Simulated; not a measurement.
MoN2:

```xyz
6
Lattice="5.3647 -1.8690 0.0000 5.3647 1.8690 0.0000 -1.5858 0.0000 3.8732" Properties=species:S:1:pos:R:3 pbc="T T T"
Mo    6.1302    0.0000    1.1923
Mo    3.0134    0.0000    2.6809
N     4.9368    0.0000    3.2725
N     4.2068    0.0000    0.6007
N     8.0594    0.0000    2.1556
N     1.0842    0.0000    1.7177
```

The cell comes from a database or a generator and needn't be the stable form of this composition.

Base run:

```yaml
Program: an electronic-structure code
Functional: PBE
Potentials_or_basis: built-in PAW
Cutoff: 420 eV
Density_cutoff: 1680 eV
k_mesh: 8 × 8 × 7
Occupations: fermi-dirac, width 0.05 eV
Spin: no spin polarisation
```

Its results: band gap on the k mesh none (metal or under the smearing width); pressure -4.0 GPa; largest force 0.419 eV/Å.

Problem. After a change of settings the same cell gave: band gap on the k mesh none (metal or under the smearing width); pressure -8.1 GPa; largest force 0.790 eV/Å. Which change was it?
A. functional from PBE to PBEsol; hubbard terms from none to Mo d U = 5 eV; hubbard projectors from none to ortho-atomic (the default)
B. functional from PBE to PBEsol
C. functional from PBE to r2SCAN; cutoff from 420 eV to 500 eV; density cutoff from 1680 eV to 2000 eV
D. functional from PBE to LDA

Solution. C.

Caveats: the PAW data sets come from PBE, with cores solved anew for the run's functional, which leaves a small shift of forces and pressure (some runs).

Not every run made on this cell is shown here.

Timing: 13 timed runs behind this (inputs of 6 atoms) took 13 s to 3.5 min of wall time each (median 44 s), on 2 threads of various Arm Neoverse and Intel Xeon processors. For example: PBE band structure, 16 s; LDA band structure, 23 s; r2SCAN band structure, 31 s; PBEsol band structure with spin-orbit coupling, 3.5 min. The times give a sense of scale, and aren't a controlled comparison. The hosts were shared, and the program was a development build.
